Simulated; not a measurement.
The calculation used an electronic-structure code, DFT, PBE, PAW with the program's default frozen-core files, scalar-relativistic.

Each compound is held at the geometry listed; prototypes and MP cells needn't be known phases (conventional cell, sites, settings):

KI: Fm-3m, a = 7.05 Å, b = 7.05 Å, c = 7.05 Å, α = 90.00°, β = 90.00°, γ = 90.00°; K 4a (0.000 0.000 0.000), I 4b (0.500 0.000 0.000); COD 9009735, reported; 6×6×6 k mesh, smearing 0.02 eV, no spin
KBr: Fm-3m, a = 6.58 Å, b = 6.58 Å, c = 6.58 Å, α = 90.00°, β = 90.00°, γ = 90.00°; K 4a (0.000 0.000 0.000), Br 4b (0.500 0.000 0.000); COD 1010046, reported, may be off; 7×7×7 k mesh, smearing 0.01 eV, no spin
KCl: Fm-3m, a = 6.31 Å, b = 6.31 Å, c = 6.31 Å, α = 90.00°, β = 90.00°, γ = 90.00°; K 4a (0.000 0.000 0.000), Cl 4b (0.500 0.000 0.000); COD 9003114, measured; 7×7×7 k mesh, smearing 0.03 eV, no spin
KH: Fm-3m, a = 5.70 Å, b = 5.70 Å, c = 5.70 Å, α = 90.00°, β = 90.00°, γ = 90.00°; K 4a (0.000 0.000 0.000), H 4b (0.500 0.000 0.000); COD 9008653, reported; 7×7×7 k mesh, smearing 0.02 eV, no spin
KF: Fm-3m, a = 5.42 Å, b = 5.42 Å, c = 5.42 Å, α = 90.00°, β = 90.00°, γ = 90.00°; K 4a (0.000 0.000 0.000), F 4b (0.500 0.000 0.000); rocksalt type, relaxed by us; 16×16×16 k mesh, smearing 0.08 eV, no spin

Semilocal functionals give too small gaps and can close them; gaps under 0.4 eV may also close off the mesh.

No spin–orbit coupling, which matters for the heavy atoms here.

The table gives the Bader charge on K.

| compound | charge | gap |
| --- | --- | --- |
| KI (Fm-3m) | +0.81 e | 3.98 eV |
| KBr (Fm-3m) | +0.82 e | 4.45 eV |
| KCl (Fm-3m) | +0.84 e | 5.16 eV |
| KH (Fm-3m) | +0.76 e | 3.43 eV |
| KF (Fm-3m) | +0.86 e | 5.96 eV |

Cost: 5 timed runs behind this (inputs of 2 atoms) took 4.5 to 14 s of wall time each (median 10 s), on one thread of various Arm Neoverse and Intel Xeon processors (where recorded). Launch command of the longest: `dft run input.yaml --threads 1 --pin off --max-ram 2048MiB --backend cpu --events-out ev --progress --plain --runs-dir out`. Some hosts were shared, and the program was a development build.
